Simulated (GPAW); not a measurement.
Crystal: BiO.

```xyz
2
Lattice="1.9999 1.1546 3.1223 -1.9999 1.1546 3.1223 0.0000 -2.3093 3.1223" Properties=species:S:1:pos:R:3 pbc="T T T"
Bi    0.0000    0.0000    0.0681
O     0.0000    0.0000    2.5078
```

The cell comes from a database or a generator and needn't be the stable form of this composition.

Program: GPAW 26.7.0. Alike in all runs: no spin polarisation; cell as given; cutoff (eV) 800.

Order these runs on this cell by their pressure, lowest first.
A. level PBE; potentials or basis GPAW PAW data sets (gpaw-data 1.2.1), pw; k mesh 8 × 8 × 8; smearing fermi-dirac 0.05 eV
B. level LDA; potentials or basis the program's PAW data sets (release 1.2.1) made for this functional, pw; k mesh 7 × 7 × 7; smearing fermi-dirac 0.05 eV; band path GLB1,BZGX,QFP1Z,LP; band points 60
C. level RPBE; potentials or basis the program's PAW data sets (release 1.2.1) made for this functional, pw; k mesh 8 × 8 × 8; smearing gaussian 0.1 eV
D. level PBEsol; potentials or basis PAW data sets generated in the run's folder for this functional, pw; k mesh 8 × 8 × 8; smearing fermi-dirac 0.05 eV

B (-5.4 GPa), D (-3.2 GPa), A (0.2 GPa), C (2.3 GPa).

Caveats: an odd number of electrons without spin polarisation forces a metal; a magnetic or distorted state may lie lower.

Not every run made on this cell is shown here.

Wall-clock times with 2 atoms in the input: RPBE single point, 48 s; PBE single point, 49 s; PBEsol single point, 50 s; LDA band structure, 87 s. They ran on one thread of various AMD EPYC and Arm Neoverse processors. This isn't a like-for-like benchmark. The hosts were shared, so the times are rough.
